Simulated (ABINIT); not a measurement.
A run of ABINIT 10.8.3 (patched build):

The input run.abi:

```
# Datasets
ndtset 3

# Pseudopotentials
pp_dirpath "./"
pseudos "Ca.upf, F.upf"

# Structure
acell 3*1.0 Angstrom
rprim
     3.7495730000     0.0000000000     0.0000000000
     0.0000000000     3.7495730000     0.0000000000
     0.0000000000     0.0000000000     3.0228940000
ntypat 2
znucl 20 9
natom 3
typat 1 2 2
xred
            0.0            0.0            1/2
            1/2            0.0            0.0
            0.0            1/2            0.0

# Plane-wave basis
ecut 35.0

# k points
ngkpt 4 4 6
nshiftk 1
shiftk 0.5 0.5 0.5

# Exchange and correlation
ixc 11

# Bands and occupations
nband 12
occopt 1

# SCF cycle
nstep 80
diemac 6.0

# Output
prteig 0
prtebands 0
prtwf 0
prtden 0
prtpot 0

# Dataset 1: ground state
kptopt1 1
tolvrs1 1.0e-15
prtwf1 1

# Dataset 2: derivatives of the wave functions by k
iscf2 -3
rfelfd2 2
rfdir2 1 1 1
getwfk2 1
kptopt2 2
nqpt2 1
qpt2 0.0 0.0 0.0
tolwfr2 1.0e-18
prtwf2 1

# Dataset 3: response at q = 0 to electric field
rfelfd3 3
rfdir3 1 1 1
getwfk3 1
getddk3 2
kptopt3 2
nqpt3 1
qpt3 0.0 0.0 0.0
tolvrs3 1.0e-10
```

Contents of mrgddb.in:

```
merged_DDB
CaF2
2
runo_DS1_DDB
runo_DS3_DDB
```

The input anaddb.abi:

```
ddb_filepath "merged_DDB"
output_file "anaddb.abo"
outdata_prefix "ana"
asr 2
chneut 1
dipdip 1
dieflag 2
enunit 0
```

Potentials or basis: PseudoDojo NC SR PBE v0.4.1 standard.

The run is started by

```sh
$ mpirun --bind-to none -np 4 abinit run.abi > log 2>&1
$ mrgddb < mrgddb.in > mrgddb.log 2>&1
$ anaddb anaddb.abi > anaddb.log 2>&1
```

Hardware: 4 MPI ranks on Arm Neoverse V1, on a shared host.

Problem. Estimate the wall time of this run.

Solution. Wall time 74 s on 4 MPI ranks on Arm Neoverse V1, on a shared host, peak memory 0.36 GiB a rank. Counts: scf iterations 81, mpi ranks 4, k points 9, bands 12, plane waves 2849.
